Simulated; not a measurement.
# From the elastic tensor of LiC to moduli and sound speeds

These are results of DFT PBEsol, scalar-relativistic, plane waves, PAW, not measurements. Settings: 420 eV plane-wave cutoff, Γ-centred 8×8×8 mesh, fixed occupations. No spin polarisation.

The structure is orthorhombic, space group Immm (No. 71). Conventional cell: a = 3.573 Å, b = 4.805 Å, c = 5.305 Å, α = 90.00°, β = 90.00°, γ = 90.00°. Around Li (site symmetry mm2) lie 6 C at 2.18 to 2.35 Å. C (site symmetry m2m) has 1 C at 1.26 Å as nearest neighbours.

Relaxed-ion constants (GPa, on the Cartesian axes of the calculation):
```
 78.6   8.8  16.0   0.0   0.0   0.0
  8.7 168.1  13.7   0.0   0.0   0.0
 16.0  13.7  87.4   0.0   0.0   0.0
  0.0   0.0   0.0  22.7   0.0   0.0
  0.0   0.0   0.0   0.0  26.2   0.0
  0.0   0.0   0.0   0.0   0.0  16.9
```

Density 1.382 g/cm³; 4 atoms in 45.54 Å³.

The values that follow are for a polycrystal of randomly turned grains, by Hill's mean where one number stands. In a crystal this anisotropic the Voigt and Reuss bounds lie far apart, so Hill's mean and the sound speeds and Debye temperature from it are rough.

With S = C⁻¹: B_V = (C11+C22+C33+2(C12+C13+C23))/9, G_V = (C11+C22+C33−C12−C13−C23+3(C44+C55+C66))/15, 1/B_R = S11+S22+S33+2(S12+S13+S23), 15/G_R = 4(S11+S22+S33−S12−S13−S23)+3(S44+S55+S66); Hill is their mean. Then v_l = √((B+4G/3)/ρ), v_t = √(G/ρ), v_m = [(2/v_t³+1/v_l³)/3]^(−1/3) and Θ = (ħ/k_B)·v_m·(6π²n/V)^(1/3) for n atoms in the volume V; E = 9BG/(3B+G), ν = (3B−2G)/(2(3B+G)) and A^U = 5G_V/G_R + B_V/B_R − 6.

* Bulk modulus, Voigt / Reuss / Hill: 45.7 / 41.8 / 43.7 GPa
* Shear modulus, Voigt / Reuss / Hill: 32.9 / 26.6 / 29.7 GPa
* Young's modulus: 73 GPa
* Poisson ratio: 0.223
* Pugh ratio B/G: 1.47
* Universal anisotropy index: 1.27
* Longitudinal and transverse sound speeds: 7768 and 4638 m/s
* Debye temperature from the mean sound speed: 679 K

Cost: 1 run of about 2.3 core-minutes, on Arm Neoverse V2 (shared hosts).